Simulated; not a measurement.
**Band edges of BaO (Fm-3m)**

```yaml
crystal:
  lattice:
    - [0.00000, 2.77211, 2.77211]
    - [2.77211, 0.00000, 2.77211]
    - [2.77211, 2.77211, 0.00000]
  atoms:
    - { symbol: Ba, position: [0.00000, 0.00000, 0.00000] }
    - { symbol: O, position: [0.50000, 0.50000, 0.50000] }
```

Unless marked otherwise, the numbers come from r²SCAN, all-electron LAPW, scalar-relativistic. k mesh 8×8×8, fixed occupations, basis error target 1 meV/atom. The cell was relaxed by PAW under this functional.

Extrema are searched on a 12×12×12 mesh and refined by Newton steps; masses come from band slopes 0.005 Å⁻¹ away, 1/m* = (1/ħ²) d²E/dk², negative for holes (the finite step makes the lightest masses up to about 3 % heavy). k is in units of the reciprocal vectors.

**Question.** Where are the band edges, and is the gap direct?

**Answer.** The valence maximum lies at X (0.000, -0.500, -0.500) and the conduction minimum at X (0.000, -0.500, -0.500), so the generalised Kohn-Sham gap of 2.375 eV is direct.

**Question.** What are the electron masses at the edge?

**Answer.** The principal masses are 0.39, 0.39, 1.21 mₑ. One valley has a density-of-states mass (m₁m₂m₃)^(1/3) = 0.568; 3 valleys give N^(2/3) times that, 1.18; the direction-averaged conductivity mass 3/Σ(1/mᵢ) is 0.503 mₑ.

**Question.** What are the hole masses at the edge?

**Answer.** The principal masses are 0.415, 3.65, 3.65 mₑ. One valley has a density-of-states mass (m₁m₂m₃)^(1/3) = 1.77; 3 valleys give N^(2/3) times that, 3.68; the direction-averaged conductivity mass 3/Σ(1/mᵢ) is 1.01 mₑ.

**Question.** Along the Cartesian direction 011 the conduction slope is 0.09776 eV·Å one step out. What is it four steps out, and what does that say?

**Answer.** 0.3908 eV·Å, 3.997 times the first; a parabola would give 4, so the band is nearly parabolic here.

**Question.** What electronic dielectric constant and refractive index follow from the same bands (independent particles)?

**Answer.** ε∞ = (3.98, 3.98, 3.98), so n ≈ √ε∞ = 2.00 (mean over directions) well under the gap and the normal reflectivity is ((n − 1)/(n + 1))² = 0.111. Local fields, left out here, lower ε∞ by several per cent.

**Question.** What gap does PAW give in the same cell?

**Answer.** 2.377 eV, 2 meV from the LAPW value.

**Question.** Cells strained by ±0.5 % (all lengths, zz alone, equal engineering shears γ in yz, zx, xy; ions relaxed) give deformation potentials. How do the edge levels move, in eV per unit strain against the centre of the top valence set?

**Answer.** 

```csv
point,k,side,bands,level (eV),d/dlnV,d/dε_zz,d/dγ,split/ε_zz,split/γ
Gamma,0.00 0.00 0.00,valence,3,-0.468,2.97,0.97,0.00*,4.46,1.37
Gamma,0.00 0.00 0.00,conduction,1,4.178,-4.64,-6.64,-0.01*,–,–
X,0.00 -0.50 -0.50,valence,1,0.000,0.00,0.00,0.00*,–,–
X,0.00 -0.50 -0.50,conduction,1,2.375,3.29,0.14,0.00*,–,–
X,-0.50 -0.50 0.00,valence,1,0.000,0.00,-6.00,0.00*,–,–
X,-0.50 -0.50 0.00,conduction,1,2.375,3.29,3.59,0.00*,–,–
L,-0.50 0.00 0.00,valence,2,-1.484,4.71,2.70,-1.26,0.45,6.00
L,-0.50 0.00 0.00,conduction,1,5.344,-1.03,-3.03,0.84,–,–
L,-0.50 -0.50 -0.50,valence,2,-1.484,4.71,2.70,3.79,0.45,0.00
L,-0.50 -0.50 -0.50,conduction,1,5.344,-1.03,-3.03,-2.53,–,–
```

Sets with another level within 0.15 eV are left out, since it mixes in under strain; the reference set stays in any case. Entries marked * vanish by symmetry to first order; what they show is the residue of the finite step. These cells use a basis error target of 0.5 meV/atom.

Limits of these numbers: no spin-orbit coupling on heavy atoms; semilocal gaps are low, and what follows the gap (onsets, screening, light masses) shifts with it; the frozen-core PAW files of the compared runs were fitted under PBE, their cores solved anew for this functional.

Time and hardware: 12 timed runs behind this (inputs of 2 atoms) needed 3.2 to 29 s of wall time each (median 13 s), on one thread of Intel Xeon Platinum 8488C (Sapphire Rapids). Among them: r2SCAN band structure, 29 s. Launch command: `dft run input.yaml --threads 1 --pin off --max-ram 3072MiB --backend cpu --events-out ev --progress --plain --runs-dir out`. The hosts were shared, and the program was a development build.
